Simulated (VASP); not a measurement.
# CaAlSiH in VASP: a PBE single point

CaAlSiH (database structure), under -5.0 % strain along x alone is computed at one geometry. Runs: PBE. The results are then set beside those of the unnamed code for the same cell.

Program: VASP 6.6.1. PAW datasets, plane waves. (Simulation; spin polarisation is off.)

## (1) The system as given

The cell comes from an earlier relaxation with r2SCAN in another program, then strained, with the atoms relaxed again.

Space group Cm (No. 8), monoclinic; a = 7.150 Å, b = 3.923 Å, c = 4.724 Å, β = 90.0° in the conventional setting, 16.56 Å³ an atom. Ca has 3 H at 2.34–2.40 Å; Al has 1 H at 1.73 Å and 3 Si at 2.38–2.41 Å; Si has 3 Al at 2.38–2.41 Å; H has 1 Al at 1.73 Å and 3 Ca at 2.34–2.40 Å.

The structure in full:

```cif
data_structure
_symmetry_space_group_name_H-M 'Cm'
_symmetry_Int_Tables_number 8
_cell_length_a 7.1496
_cell_length_b 3.9227
_cell_length_c 4.7242
_cell_angle_alpha 90.000
_cell_angle_beta 90.000
_cell_angle_gamma 90.000
_cell_volume 132.49
loop_
_atom_site_label
_atom_site_type_symbol
_atom_site_symmetry_multiplicity
_atom_site_Wyckoff_symbol
_atom_site_fract_x
_atom_site_fract_y
_atom_site_fract_z
_atom_site_occupancy
Ca1 Ca 2 a 0.49609 0.50000 0.99882 1
Al1 Al 2 a 0.16674 0.50000 0.45299 1
Si1 Si 2 a 0.33842 0.00000 0.56755 1
H1 H 2 a 0.16541 0.50000 0.08733 1
```

## (2) PBE

Contents of INCAR:

```
ENCUT = 520.000000
SIGMA = 0.020000
EDIFF = 1.00e-07
GGA = PE
PREC = Accurate
IBRION = -1
ISIF = 2
ISMEAR = -1
NBANDS = 17
NELM = 120
NSW = 0
LASPH = .TRUE.
LCHARG = .FALSE.
LWAVE = .FALSE.
LREAL = .FALSE.
```

Contents of KPOINTS:

```
KPOINTS created by Atomic Simulation Environment
0
Gamma
12 12 6
0 0 0
```

Contents of KPOINTS_OPT:

```
special points
6
Reciprocal
0.0000000000 0.0000000000 0.0000000000 1
0.5000000000 0.0000000000 0.0000000000 1
0.3333333333 0.3333333333 0.0000000000 1
0.0000000000 0.0000000000 0.5000000000 1
0.5000000000 0.0000000000 0.5000000000 1
0.3333333333 0.3333333333 0.5000000000 1
```

Contents of POSCAR:

```
Ca Al Si H
 1.0000000000000000
     3.9226923832999998    0.0000000000274328    0.0000000000000000
    -1.9613461916749999    3.5748197990862836    0.0000000000000000
     0.0000000000000000    0.0000000000000000    4.7241714192000002
 Ca  Al  Si  H
   1   1   1   1
Cartesian
  0.0000000000001954 -0.0279624460038400  4.7186152547120912
  1.9613461916416626  1.1921460987831667  2.1400212983604017
 -0.0000000000169213  2.4195864968307172  2.6811971031278539
  1.9613461916417287  1.1826562490982269  0.4125782726282932
```

Potentials: the recommended PBE PAW datasets, 18 valence electrons in the neutral cell.

Launch:

```
> mpirun -np 1 vasp_std
```

Printed to the terminal (iteration lines stand in OSZICAR):

```text
POSCAR found type information on POSCAR CaAlSiH
 POSCAR found :  4 types and       4 ions
 LDA part: xc-table for (Slater+PW92), standard interpolation
 POSCAR, INCAR and KPOINTS ok, starting setup
 FFT: planning ... GRIDC
 FFT: planning ... GRID_SOFT
 FFT: planning ... GRID
 WAVECAR not read
 entering main loop
 Start KPOINTS_OPT (optional k-point list driver)
k-point batch [1-6\6]
```

OSZICAR:

```text
N       E                     dE             d eps       ncg     rms          rms(c)
DAV:   1     0.899823113848E+02    0.89982E+02   -0.79489E+03  8228   0.947E+02
DAV:   2    -0.129958922731E+02   -0.10298E+03   -0.99977E+02  9899   0.226E+02
DAV:   3    -0.163374458667E+02   -0.33416E+01   -0.33191E+01 13043   0.369E+01
DAV:   4    -0.164484691386E+02   -0.11102E+00   -0.11094E+00 11174   0.574E+00
DAV:   5    -0.164504779320E+02   -0.20088E-02   -0.20085E-02 12874   0.763E-01    0.604E+00
DAV:   6    -0.160614007740E+02    0.38908E+00   -0.33391E-01 10597   0.285E+00    0.342E+00
DAV:   7    -0.159532802381E+02    0.10812E+00   -0.36099E-01 10728   0.320E+00    0.711E-01
DAV:   8    -0.159547366714E+02   -0.14564E-02   -0.46621E-02 10513   0.115E+00    0.200E-01
DAV:   9    -0.159551049061E+02   -0.36823E-03   -0.14532E-03 10635   0.231E-01    0.923E-02
DAV:  10    -0.159552182244E+02   -0.11332E-03   -0.31723E-04 10123   0.924E-02    0.249E-02
DAV:  11    -0.159552279208E+02   -0.96965E-05   -0.38427E-05 10539   0.407E-02    0.103E-02
DAV:  12    -0.159552271355E+02    0.78534E-06   -0.67549E-06 10666   0.125E-02    0.381E-03
DAV:  13    -0.159552273622E+02   -0.22673E-06   -0.95585E-07 10096   0.646E-03    0.216E-03
DAV:  14    -0.159552272060E+02    0.15618E-06   -0.21016E-07  8718   0.257E-03    0.654E-04
DAV:  15    -0.159552271802E+02    0.25826E-07   -0.24379E-08  4627   0.995E-04
   1 F= -.15955227E+02 E0= -.15955227E+02  d E =-.831931E-07
       N       E                     dE             ncg
DAV:   1     0.769912650205E+04   -0.28401E+04      204
DAV:   2     0.708129013098E+04   -0.61784E+03      257
DAV:   3     0.706207723206E+04   -0.19213E+02      294
DAV:   4     0.706134369191E+04   -0.73354E+00      287
DAV:   5     0.706132779059E+04   -0.15901E-01      303
DAV:   6     0.706132755769E+04   -0.23290E-03      278
DAV:   7     0.706132754957E+04   -0.81155E-05      310
DAV:   8     0.706132754948E+04   -0.90349E-07      212
```

The lines after F= are the extra pass for the points of KPOINTS_OPT, at fixed density; their E is not a total energy.

OUTCAR, selected sections:

```text
k-points           NKPTS =    242   k-points in BZ     NKDIM =    242   number of bands    NBANDS=     17

   NELECT =      18.0000    total number of electrons

   dimension x,y,z NGX =    30 NGY =   30 NGZ =   36
   dimension x,y,z NGXF=    60 NGYF=   60 NGZF=   72

  energy-cutoff  :      520.00
  volume of cell :       66.25
      direct lattice vectors                 reciprocal lattice vectors
     3.922692383  0.000000000  0.000000000     0.254926949  0.139867190  0.000000000
    -1.961346192  3.574819799  0.000000000    -0.000000000  0.279734380  0.000000000
     0.000000000  0.000000000  4.724171419     0.000000000  0.000000000  0.211677332

 k-points in reciprocal lattice and weights: KPOINTS created by Atomic Simulation Env
   0.00000000  0.00000000  0.00000000       0.001
   0.08333333  0.00000000  0.00000000       0.005
   0.16666667  0.00000000  0.00000000       0.005
   0.25000000  0.00000000  0.00000000       0.005
   0.33333333  0.00000000  0.00000000       0.005
   0.41666667  0.00000000  0.00000000       0.005
   0.50000000  0.00000000  0.00000000       0.002
  -0.00000000  0.08333333  0.00000000       0.002
[... 234 more k-points ...]

 E-fermi :   5.4077

 k-point     1 :       0.0000    0.0000    0.0000
  band No.  band energies     occupation
      1     -35.7428      2.00000
      2     -16.8296      2.00000
      3     -16.7280      2.00000
      4     -16.7097      2.00000
      5      -4.9006      2.00000
      6       0.4994      2.00000
      7       3.1653      2.00000
      8       4.3154      2.00000
      9       4.8018      2.00000
     10       7.1352      0.00000
     11       8.0432      0.00000
     12       8.2552      0.00000
     13       8.7629      0.00000
     14       8.8784      0.00000
     15       9.1625      0.00000
     16       9.5205      0.00000
     17       9.6833      0.00000

 k-point     2 :       0.0833    0.0000    0.0000
  band No.  band energies     occupation
      1     -35.7423      2.00000
      2     -16.8284      2.00000
      3     -16.7309      2.00000
      4     -16.7165      2.00000
      5      -4.8174      2.00000
      6       0.4853      2.00000
      7       3.2148      2.00000
      8       4.0957      2.00000
      9       4.4543      2.00000
     10       7.3131      0.00000
     11       7.9646      0.00000
     12       8.1631      0.00000
     13       8.7938      0.00000
     14       8.8676      0.00000
     15       9.2496      0.00000
     16       9.4733      0.00000
     17      10.1039      0.00000

 k-point     3 :       0.1667    0.0000    0.0000
  band No.  band energies     occupation
      1     -35.7407      2.00000
      2     -16.8250      2.00000
      3     -16.7453      2.00000
      4     -16.7286      2.00000
      5      -4.5712      2.00000
      6       0.4071      2.00000
      7       3.2941      2.00000
      8       3.4119      2.00000
      9       4.0932      2.00000
     10       6.8465      0.00000
     11       8.1555      0.00000
     12       8.2583      0.00000
     13       8.7230      0.00000
     14       8.8014      0.00000
     15       9.3509      0.00000
     16      10.0477      0.00000
     17      10.4847      0.00000

 k-point     4 :       0.2500    0.0000    0.0000
  band No.  band energies     occupation
      1     -35.7386      2.00000
      2     -16.8203      2.00000
      3     -16.7734      2.00000
      4     -16.7365      2.00000
      5      -4.1727      2.00000
      6       0.1579      2.00000
      7       2.5652      2.00000
      8       3.5988      2.00000
      9       3.7991      2.00000
     10       6.3507      0.00000
     11       7.8972      0.00000
     12       8.1238      0.00000
     13       8.3884      0.00000
     14       8.9466      0.00000
     15       9.9140      0.00000
     16      10.7691      0.00000
     17      11.2210      0.00000

[... the tables of k-points 5 to 242 left out ...]

  Total        3.7790016      1.4957458      0.7304776      0.0000000      0.3441323     -0.0000000
  in kB       91.3952452     36.1746494     17.6666178      0.0000000      8.3228478     -0.0000000
  external PRESSURE =      48.4121708 kB  Pullay stress =       0.0000000 kB

 POSITION                                       TOTAL-FORCE (eV/Angst)
 -----------------------------------------------------------------------------------
      1.96135      3.54686      4.71862        -0.000000      0.000549      0.008391
      1.96135      1.19215      2.14002         0.000000     -0.024803      0.053154
     -0.00000      2.41959      2.68120        -0.000000      0.018286      0.069513
      1.96135      1.18266      0.41258        -0.000000      0.005968     -0.131058
 -----------------------------------------------------------------------------------
    total drift:                                0.000000     -0.000144     -0.000043

  FREE ENERGIE OF THE ION-ELECTRON SYSTEM (eV)
  ---------------------------------------------------
  free  energy   TOTEN  =       -15.9552271802 eV

  energy  without entropy=      -15.9552270970  energy(sigma->0) =      -15.95522714
```

Hardware: 1 MPI rank of Intel Xeon Platinum 8488C, shared host.

The levels at the points of KPOINTS_OPT are read from vasprun.xml.

Near the gap, in eV above the top of the last filled band v; c is the band after it:

```csv
point,v−1,v,c,c+1
Γ,-0.90,-0.41,1.92,2.83
M,-1.86,-0.93,0.41,2.08
K,-2.78,-0.87,0.83,2.32
A,-0.02,0.00,1.44,1.84
L,-2.09,-2.03,1.14,2.65
H,-3.54,-1.82,1.53,3.75
```

The PBE gap is 0.41 eV and indirect (A to M), with 1.34 eV as the least direct one. Pressure: 4.84 GPa, and the largest force is 0.131 eV/Å, on atom 4 (H).

## (3) Summary

| level | gap (eV) | pressure (GPa) | largest force (eV/Å) | unnamed code: gap (eV) | unnamed code: pressure (GPa) | unnamed code: force (eV/Å) |
| --- | --- | --- | --- | --- | --- | --- |
| PBE | 0.41 | 4.84 | 0.131 | 0.42 | 4.80 | 0.138 |

What this shows: Forces up to 0.13 eV/Å (PBE) show atoms off their equilibrium places at that level. The two programs agree on the gap within 0.01 eV. The two codes have different PAW datasets and cutoffs.

Time and hardware: the PBE single point behind this (4 atoms in its input) took 3.8 min of wall time on one MPI rank of Intel Xeon Platinum 8488C. The machine was shared with other jobs.
